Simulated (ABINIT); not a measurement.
# TePdSe (P3m1) in ABINIT: single point with LDA

Aim: the single point of TePdSe with LDA.

Program: ABINIT 10.8.3 (patched build). These are calculated values, not measurements. Logs are shortened: lines on timing, memory, paths and dates and some standing lists are left out, and cuts for length are marked. The log counts tension as positive stress, the text compression.

## Step 1: The crystal as given

It takes space group P3m1 (No. 156, trigonal). Conventional cell: a = 3.927 Å, b = 3.927 Å, c = 5.029 Å, α = 90.00°, β = 90.00°, γ = 120.00°. Te (site symmetry 3m) is surrounded by 3 Pd at 2.66 Å. Around Pd (site symmetry 3m) lie 3 Se at 2.60 Å and 3 Te at 2.66 Å. Se (site symmetry 3m) is surrounded by 3 Pd at 2.60 Å.

The cell comes from a database or a generator and needn't be the stable form of this composition.

## Step 2: Single point, LDA

The input, run.abi:

```
# Pseudopotentials
pp_dirpath "./"
pseudos "Te.hgh, Pd.hgh, Se.hgh"

# Structure
acell 3.9274424298 3.9274424298 5.02889425 Angstrom
rprim
     1.0000000000     0.0000000000     0.0000000000
    -0.5000000000     0.8660254038     0.0000000000
     0.0000000000     0.0000000000     1.0000000000
ntypat 3
znucl 52 46 34
natom 3
typat 1 2 3
xcart
     0.0000000000     0.0000000000     6.9425752540
    -0.0000000004     4.2849727794     0.0846797917
     3.7108952816     2.1424863894     2.4759777966

# Plane-wave basis
ecut 32.0

# k points
kptopt 1
ngkpt 6 6 4
nshiftk 1
shiftk 0.0 0.0 0.0

# Exchange and correlation
ixc 7

# Bands and occupations
nband 15
occopt 3
tsmear 0.00183747

# SCF cycle
nstep 100
tolvrs 1.0e-10

# Output
iomode 3
prtwf 0
prtden 0
prteig 0
prtebands 0
enunit 1
prtvol 2
```

Potentials or basis: HGH LDA.

The run is started by

```bash
> abinit run.abi > log 2>&1
```

run.abo:

```text
.Version 10.8.3 of ABINIT
 Symmetries : space group P3 m 1 (#156); Bravais hP (primitive hexag.)
================================================================================
 Values of the parameters that define the memory need of the present run
     intxc =       0    ionmov =       0      iscf =       7    lmnmax =       6
     lnmax =       6     mgfft =      50  mpssoang =       3    mqgrid =    3001
     natom =       3  nloc_mem =       1    nspden =       1   nspinor =       1
    nsppol =       1      nsym =       6    n1xccc =       0    ntypat =       3
    occopt =       3   xclevel =       1
       mpw =        3947          nfft =       80000          nkpt =          24
================================================================================
================================================================================

--------------------------------------------------------------------------------
------------- Echo of variables that govern the present computation ------------
--------------------------------------------------------------------------------
 -outvars: echo values of preprocessed input variables --------
            acell      7.4217905676E+00  7.4217905676E+00  9.5032328487E+00 Bohr
              amu      1.27600000E+02  1.06420000E+02  7.89600000E+01
             ecut      3.20000000E+01 Hartree
           enunit           1
              ixc           7
         kptrlatt        6    0    0      0    6    0      0    0    4
          kptrlen      3.80129314E+01
            natom           3
            nband          15
            ngfft          40      40      50
             nkpt          24
            nstep         100
             nsym           6
           ntypat           3
           occopt           3
           prtden           0
        prtebands           0
           prteig           0
           prtvol           2
            prtwf           0
            rprim      1.0000000000E+00  0.0000000000E+00  0.0000000000E+00
                      -5.0000000000E-01  8.6602540380E-01  0.0000000000E+00
                       0.0000000000E+00  0.0000000000E+00  1.0000000000E+00
          spgroup         156
           tolvrs      1.00000000E-10
           tsmear      1.83747000E-03 Hartree
            typat      1  2  3
           xangst      0.0000000000E+00  0.0000000000E+00  3.6738526069E+00
                      -7.2672283558E-17  2.2675099441E+00  4.4810615961E-02
                       1.9637212149E+00  1.1337549721E+00  1.3102310238E+00
            xcart      0.0000000000E+00  0.0000000000E+00  6.9425752540E+00
                      -1.3733071287E-16  4.2849727821E+00  8.4679791700E-02
                       3.7108952838E+00  2.1424863911E+00  2.4759777966E+00
             xred      0.0000000000E+00  0.0000000000E+00  7.3054878951E-01
                       3.3333333333E-01  6.6666666667E-01  8.9106299981E-03
                       6.6666666667E-01  3.3333333333E-01  2.6054057983E-01
            znucl       52.00000   46.00000   34.00000

================================================================================

 chkinp: Checking input parameters for consistency.

================================================================================
== DATASET  1 ==================================================================

--- !DatasetInfo
iteration_state: {dtset: 1, }
dimensions: {natom: 3, nkpt: 24, mband: 15, nsppol: 1, nspinor: 1, nspden: 1, mpw: 3947, }
cutoff_energies: {ecut:  32.0, pawecutdg:  -1.0, }
electrons: {nelect:   2.20000000E+01, charge:   0.00000000E+00, occopt:   3.00000000E+00, tsmear:   1.83747000E-03, }
meta: {optdriver: 0, ionmov: 0, optcell: 0, iscf: 7, paral_kgb: 0, }
...

 Exchange-correlation functional for the present dataset will be:
  LDA: Perdew-Wang 92 LSD fit to Ceperley-Alder data - ixc=7
  J.P.Perdew and Y.Wang, PRB 45, 13244 (1992)

 Real(R)+Recip(G) space primitive vectors, cartesian coordinates (Bohr,Bohr^-1):
 R(1)=  7.4217906  0.0000000  0.0000000  G(1)=  0.1347384  0.0777912  0.0000000
 R(2)= -3.7108953  6.4274592  0.0000000  G(2)=  0.0000000  0.1555825  0.0000000
 R(3)=  0.0000000  0.0000000  9.5032328  G(3)=  0.0000000  0.0000000  0.1052273
 Unit cell volume ucvol=  4.5333515E+02 bohr^3
 Angles (23,13,12)=  9.00000000E+01  9.00000000E+01  1.20000000E+02 degrees
[... 109 lines left out ...]
  3.03E-16 3.00E-16 4.53E-16 5.00E-16 6.51E-17 2.95E-16 3.27E-14
   0.1667  0.0000  0.0000    1  1.09023E-10 kpt; spin; max resid(k); each band:
  3.69E-16 2.06E-16 4.70E-17 5.45E-16 6.62E-16 2.74E-16 2.96E-16 2.47E-16
  5.39E-16 5.05E-16 4.57E-16 3.99E-16 4.25E-16 2.06E-14 1.09E-10
   0.3333  0.0000  0.0000    1  7.00969E-08 kpt; spin; max resid(k); each band:
  2.35E-16 1.85E-16 6.26E-16 1.77E-16 4.65E-16 5.48E-16 4.13E-16 4.25E-16
  4.75E-16 5.84E-16 3.47E-16 5.08E-16 4.15E-16 2.12E-14 7.01E-08
   0.5000  0.0000  0.0000    1  1.18827E-10 kpt; spin; max resid(k); each band:
  1.23E-16 1.68E-16 5.25E-16 3.40E-16 4.50E-16 1.86E-16 5.10E-16 2.56E-16
  4.46E-16 6.70E-16 3.14E-16 5.68E-16 1.20E-15 1.84E-13 1.19E-10
   0.1667  0.1667  0.0000    1  3.27055E-10 kpt; spin; max resid(k); each band:
  3.06E-16 1.79E-16 1.93E-16 3.84E-16 7.60E-16 4.36E-16 2.33E-16 5.55E-16
  6.64E-16 3.79E-16 2.47E-16 5.62E-16 5.41E-16 1.18E-13 3.27E-10
   0.3333  0.1667  0.0000    1  2.87555E-13 kpt; spin; max resid(k); each band:
  1.43E-16 1.47E-16 5.14E-16 4.90E-16 5.10E-16 3.72E-16 4.44E-16 4.26E-16
[... 40 lines left out ...]
   0.3333  0.0000  0.5000    1  6.07833E-15 kpt; spin; max resid(k); each band:
  7.63E-17 2.73E-17 7.28E-16 4.81E-16 3.86E-16 2.44E-16 3.72E-16 3.25E-16
  4.88E-16 4.44E-16 1.80E-16 2.36E-16 3.24E-16 1.02E-15 6.08E-15
   0.5000  0.0000  0.5000    1  6.60772E-14 kpt; spin; max resid(k); each band:
  5.80E-17 2.47E-17 6.14E-16 6.78E-16 3.11E-16 4.93E-16 1.29E-16 3.30E-16
  3.14E-16 2.95E-16 1.48E-16 1.71E-16 5.69E-16 1.03E-15 6.61E-14
   0.1667  0.1667  0.5000    1  2.37298E-13 kpt; spin; max resid(k); each band:
  6.52E-17 2.08E-17 6.30E-16 3.67E-16 5.40E-16 2.45E-16 3.60E-16 4.72E-16
  6.26E-16 3.45E-16 3.89E-16 2.09E-16 3.81E-16 9.86E-15 2.37E-13
   0.3333  0.1667  0.5000    1  6.89479E-13 kpt; spin; max resid(k); each band:
  6.11E-17 2.01E-17 5.13E-16 5.83E-16 3.69E-16 4.14E-16 4.58E-16 4.39E-16
  4.46E-16 6.12E-16 2.16E-16 3.15E-16 3.51E-16 2.65E-15 6.89E-13
   0.3333  0.3333  0.5000    1  6.64882E-12 kpt; spin; max resid(k); each band:
  8.36E-17 1.63E-17 1.54E-16 4.09E-16 3.61E-16 5.67E-16 3.37E-16 3.59E-16
  2.62E-16 4.50E-16 3.34E-16 1.80E-16 4.57E-16 3.69E-12 6.65E-12
 reduced coordinates (array xred) for    3 atoms
       0.000000000000      0.000000000000      0.730548789508
       0.333333333333      0.666666666667      0.008910629998
       0.666666666667      0.333333333333      0.260540579825
 rms dE/dt=  1.1365E-02; max dE/dt=  2.5710E-02; dE/dt below (all hartree)
    1       0.000000000000     -0.000000000000     -0.003626152419
    2       0.000000000000      0.000000000000     -0.022098314282
    3      -0.000000000000      0.000000000000      0.025709952284

 cartesian coordinates (angstrom) at end:
    1      0.00000000000000     0.00000000000000     3.67385260690352
    2     -0.00000000000000     2.26750994411253     0.04481061596125
    3      1.96372121490000     1.13375497205627     1.31023102377367

 cartesian forces (hartree/bohr) at end:
    1     -0.00000000000000     0.00000000000000     0.00038106130174
    2     -0.00000000000000    -0.00000000000000     0.00232483792565
    3      0.00000000000000    -0.00000000000000    -0.00270589922739
 frms,max,avg= 1.1959176E-03 2.7058992E-03   0.000E+00  0.000E+00  5.091E-07 h/b

 cartesian forces (eV/Angstrom) at end:
    1     -0.00000000000000     0.00000000000000     0.01959495998409
    2     -0.00000000000000    -0.00000000000000     0.11954797276523
    3      0.00000000000000    -0.00000000000000    -0.13914293274933
 frms,max,avg= 6.1496555E-02 1.3914293E-01   0.000E+00  0.000E+00  2.618E-05 e/A
 length scales=  7.421790567592  7.421790567592  9.503232848652 bohr
              =  3.927442429800  3.927442429800  5.028894250000 angstroms
 Fermi (or HOMO) energy (eV) =   3.37415   Average Vxc (eV)= -10.14342
 Eigenvalues (   eV  ) for nkpt=  24  k points:
 kpt#   1, nband= 15, wtk=  0.00694, kpt=  0.0000  0.0000  0.0000 (reduced coord)
 -10.97086   -7.82484   -2.80068   -1.84740   -1.84740   -0.13866   -0.13866    1.00445
   3.00190    3.00190    4.22792    4.22792    4.78688    6.67528    8.47000
 kpt#   2, nband= 15, wtk=  0.04167, kpt=  0.1667  0.0000  0.0000 (reduced coord)
 -10.74051   -7.90542   -2.47709   -1.70508   -1.66365   -0.37828   -0.23413    0.77334
   1.61081    2.25067    3.12806    4.77439    5.09442    7.91291    9.36727
 kpt#   3, nband= 15, wtk=  0.04167, kpt=  0.3333  0.0000  0.0000 (reduced coord)
 -10.18405   -8.09660   -1.85768   -1.63333   -1.39868   -0.82093   -0.28006    0.24460
   0.94388    1.14257    1.69533    4.26009    5.35481    8.01064   10.02423
 kpt#   4, nband= 15, wtk=  0.02083, kpt=  0.5000  0.0000  0.0000 (reduced coord)
  -9.82151   -8.23168   -2.54588   -1.26606   -1.08176   -0.01817    0.08757    0.09746
   0.30725    0.43421    0.92646    3.51379    5.56305    7.91123    9.60879
 kpt#   5, nband= 15, wtk=  0.04167, kpt=  0.1667  0.1667  0.0000 (reduced coord)
 -10.34406   -8.03036   -1.94463   -1.44395   -1.40890   -0.91874   -0.54264    0.33169
   0.92397    1.08416    3.37446    3.88599    4.90308    8.71994    9.39116
 kpt#   6, nband= 15, wtk=  0.08333, kpt=  0.3333  0.1667  0.0000 (reduced coord)
  -9.85818   -8.15964   -2.21796   -1.57166   -1.09041   -0.93087   -0.50867    0.20404
[... 40 lines left out ...]
 kpt#  20, nband= 15, wtk=  0.04167, kpt=  0.3333  0.0000  0.5000 (reduced coord)
  -9.88605   -8.46127   -2.52219   -2.03551   -1.54865   -0.31510   -0.22851    0.40031
   1.03436    1.99304    2.82201    3.78313    4.18444    8.13785    8.89919
 kpt#  21, nband= 15, wtk=  0.02083, kpt=  0.5000  0.0000  0.5000 (reduced coord)
  -9.73694   -8.14172   -3.01480   -2.09419   -1.57392   -0.50508    0.10239    0.14225
   0.49057    1.45062    2.82058    3.63629    4.57794    8.36736    8.64854
 kpt#  22, nband= 15, wtk=  0.04167, kpt=  0.1667  0.1667  0.5000 (reduced coord)
  -9.95826   -8.60655   -2.37872   -1.91975   -1.07203   -0.72527   -0.27688    0.43882
   1.58899    2.08343    2.22445    3.56662    4.84904    8.86608    9.43958
 kpt#  23, nband= 15, wtk=  0.08333, kpt=  0.3333  0.1667  0.5000 (reduced coord)
  -9.73263   -8.17744   -2.64711   -2.23783   -1.25409   -0.40054   -0.26834    0.23919
   0.34016    1.08746    1.47026    4.72324    5.18490    8.96678    9.61130
 kpt#  24, nband= 15, wtk=  0.01389, kpt=  0.3333  0.3333  0.5000 (reduced coord)
  -9.65061   -8.04634   -2.38160   -2.16089   -1.11601   -0.54079   -0.45036   -0.38195
   0.10887    0.73888    0.82090    5.32006    5.81707   10.30057   10.34214
 Total charge density [el/Bohr^3]
)     Maximum=    6.2738E-01  at reduced coord.    0.4500    0.7250    0.0400
)Next maximum=    6.2738E-01  at reduced coord.    0.2750    0.7250    0.0400
)     Minimum=    3.5583E-06  at reduced coord.    0.0000    0.0000    0.7400
)Next minimum=    6.4174E-06  at reduced coord.    0.0000    0.0000    0.7200
   Integrated=    2.2000E+01

--- !EnergyTerms
iteration_state     : {dtset: 1, }
comment             : Components of total free energy in Hartree
kinetic             :  3.13473796804242E+01
hartree             :  9.67413072225312E+00
xc                  : -8.73390911151367E+00
Ewald energy        : -4.26906848401780E+01
psp_core            :  4.37082067310550E+00
local_psp           : -2.58440294365881E+01
non_local_psp       : -1.48685401384371E+01
internal            : -4.67448324509340E+01
'-kT*entropy'       : -6.13725996970155E-04
total_energy        : -4.67454461769309E+01
total_energy_eV     : -1.27200839116118E+03
band_energy         : -1.43775173723634E+00
...

 Cartesian components of stress tensor (hartree/bohr^3)
  sigma(1 1)=  1.51994245E-04  sigma(3 2)=  0.00000000E+00
  sigma(2 2)=  1.51994245E-04  sigma(3 1)=  0.00000000E+00
  sigma(3 3)=  1.62910052E-04  sigma(2 1)=  0.00000000E+00

-Cartesian components of stress tensor (GPa)         [Pressure= -4.5789E+00 GPa]
- sigma(1 1)=  4.47182508E+00  sigma(3 2)=  0.00000000E+00
- sigma(2 2)=  4.47182507E+00  sigma(3 1)=  0.00000000E+00
- sigma(3 3)=  4.79297920E+00  sigma(2 1)=  0.00000000E+00

== END DATASET(S) ==============================================================
================================================================================

 -outvars: echo values of variables after computation  --------
            acell      7.4217905676E+00  7.4217905676E+00  9.5032328487E+00 Bohr
           etotal     -4.6745446177E+01
            fcart     -1.4512105663E-28  1.3964280185E-28  3.8106130174E-04
                      -0.0000000000E+00 -1.1171424148E-28  2.3248379256E-03
                       1.4512105663E-28 -2.7928560370E-29 -2.7058992274E-03
            rprim      1.0000000000E+00  0.0000000000E+00  0.0000000000E+00
                      -5.0000000000E-01  8.6602540380E-01  0.0000000000E+00
                       0.0000000000E+00  0.0000000000E+00  1.0000000000E+00
           strten      1.5199424520E-04  1.5199424485E-04  1.6291005175E-04
                       0.0000000000E+00  0.0000000000E+00  0.0000000000E+00
           xangst      0.0000000000E+00  0.0000000000E+00  3.6738526069E+00
                      -7.2672283558E-17  2.2675099441E+00  4.4810615961E-02
                       1.9637212149E+00  1.1337549721E+00  1.3102310238E+00
             xred      0.0000000000E+00  0.0000000000E+00  7.3054878951E-01
                       3.3333333333E-01  6.6666666667E-01  8.9106299981E-03
                       6.6666666667E-01  3.3333333333E-01  2.6054057983E-01
 Calculation completed.
```

Run time: 58 s. Hardware: 1 thread of Arm Neoverse V1, shared host; peak memory 0.09 GiB.

What came out:

```yaml
Free_energy: -1272.0084 eV
Largest_force: 0.139 eV/Å
Band_gap_on_the_k_mesh: none (metal or under the smearing width)
Valence_electrons_inside_the_program's_atomic_spheres: Te 2.12; Pd 7.39; Se 3.19
```

Forces on the atoms (eV/Å):
```
Te   0.000  0.000  0.020
Pd   0.000  0.000  0.120
Se   0.000  0.000 -0.139
```

Levels at points of the mesh, in eV from the Fermi level:
| k point | band 7 | band 8 | band 9 | band 10 | band 11 | band 12 | band 13 | band 14 | band 15 |
| --- | --- | --- | --- | --- | --- | --- | --- | --- | --- |
| (0.00, 0.00, 0.00) | -3.51 | -2.37 | -0.37 | -0.37 | 0.85 | 0.85 | 1.41 | 3.30 | 5.10 |
| (0.50, 0.00, 0.00) | -3.29 | -3.28 | -3.07 | -2.94 | -2.45 | 0.14 | 2.19 | 4.54 | 6.23 |
| (0.00, 0.00, 0.50) | -3.55 | -2.32 | -1.17 | -1.07 | -1.07 | 1.94 | 1.94 | 5.10 | 6.30 |
| (0.50, 0.00, 0.50) | -3.27 | -3.23 | -2.88 | -1.92 | -0.55 | 0.26 | 1.20 | 4.99 | 5.27 |

Caveat: the cutoff is too short for stress, so the log's stress isn't used; HGH potentials are hard and often keep d shells in the core, so these values are rough. The run has no spin-orbit coupling, so splittings on Te are missing.
